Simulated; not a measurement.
## TlBr, space group Pm-3m: a displacement scan with seeded SCF runs, step by step

With the program, Python API.

The cells in order, each with its output:

In [1]:
```python
import warnings

import dft
import numpy as np
from tabulate import tabulate
```

In [2]:
```python
XC = "PBE"

warnings.simplefilter("ignore", dft.DeckWarning)
```

In [3]:
```python
vectors = np.array([
    [3.98, 0.0, 0.0],
    [0.0, 3.98, 0.0],
    [0.0, 0.0, 3.98],
])
system = (
    dft.Lattice.of(vectors)
    .atom("Tl", [0.0, 0.0, 0.0])
    .atom("Br", [0.5, 0.5, 0.5])
)

start = np.array(system.resolved().sites[0].position)
previous, rows = None, []
for step in range(4):
    target = start + step * 0.015 * np.eye(3)[2]
    job = (
        system.move(0, to=target).calculation()
        .functional(XC)
        .kpoints(4)
        .occupations(dft.OccupationsMethod.FIXED)
        .forces()
    )
    session = job.session()
    if previous is not None:
        session.seed_next_step(previous)
    previous = session.plan(retain="density").execute()
    summary = previous.report
    shift = float(np.linalg.norm((target - start) @ np.array(summary["lattice"]["cell_ang"])))
    rows.append((step, shift, summary["lagrangian_ev"], float(np.linalg.norm(summary["forces_ev_ang"][0])), summary["n_iterations"], summary["n_symmetry_ops"]))
rows = [(row[0], row[1], 1000 * (row[2] - rows[0][2]), *row[3:]) for row in rows]
print(tabulate(rows, headers=["step", "moved A", "dE meV", "force on it eV/A", "iterations", "symmetry operations"], floatfmt=".4f", tablefmt="simple"))
```
```text
  step    moved A    dE meV    force on it eV/A    iterations    symmetry operations
------  ---------  --------  ------------------  ------------  ---------------------
     0     0.0000    0.0000              0.0000             8                     48
     1     0.0597    0.4218              0.0144             5                      8
     2     0.1194    1.7593              0.0311             5                      8
     3     0.1791    4.2218              0.0524             5                      8
```

Spin-orbit coupling, which matters for elements this heavy, is left out. The starting cell is as deposited in a crystallographic database; the results hold for this polymorph, which needn't be the stable one. The first step keeps the crystal's symmetry; the moved atom lowers it. Timing: 2.5 s on 1 thread of Intel(R) Xeon(R) 6975P-C (Granite Rapids) (shared host), peak memory 0.39 GiB.

(Lines on the test bed's own set-up are left out of the output.)
